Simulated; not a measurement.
Which way does ZrBr + KCl ⇌ ZrCl + KBr run?

Plane-wave DFT with scalar-relativistic PAW potentials, cutoff 420 eV, Γ-centred meshes chosen by cell and gap, Gaussian smearing with energies taken to zero width. Every cell was relaxed (cell and atoms) in a run of its own, within the symmetry of its start. Functional: PBE+D3(BJ).

Total energies hold large constants for each element; a whole number of eV per atom of each element is taken off below, which cancels in a balanced reaction.

```tsv
compound	lowest structure computed	structures tried	V (Å³/atom)	gap on mesh (eV)	E (eV per formula unit, common shift removed)
ZrBr	R-3m	2	24.56	0.00	-2.7940
KCl	Fm-3m	1	30.73	5.24	-4.6088
ZrCl	R-3m	2	22.21	0.00	-3.6200
KBr	Fm-3m	1	35.38	4.48	-3.9110
```

Q: Work out the reaction energy at 0 K.

A: ΔE = E(ZrCl) + E(KBr) − E(ZrBr) − E(KCl) = -0.128 eV, or -12 kJ per mole of reaction (-32 meV/atom). The right side is lower: Zr takes Cl and K takes Br. Pauling's electronegativities (K 0.82, Zr 1.33; Br 2.96, Cl 3.16) would pair K with Cl, the most ionic bond; the result goes the other way, so matching of sizes, lattice energies or covalent bonding outweigh it. All four are computed as solids; where they are solids at ordinary conditions entropy changes little. A lower structure that wasn't tried would shift the value, and mixed crystals may lie lower than either side.

Cost: 4 timed runs behind this (PBE+D3(BJ) cell relaxation; inputs of 2 to 4 atoms) took 5 s to 4 min of wall time each, on 1 to 2 threads of Arm Neoverse V1 or Arm Neoverse V2 (where recorded). Some hosts were shared, and the program was a development build.
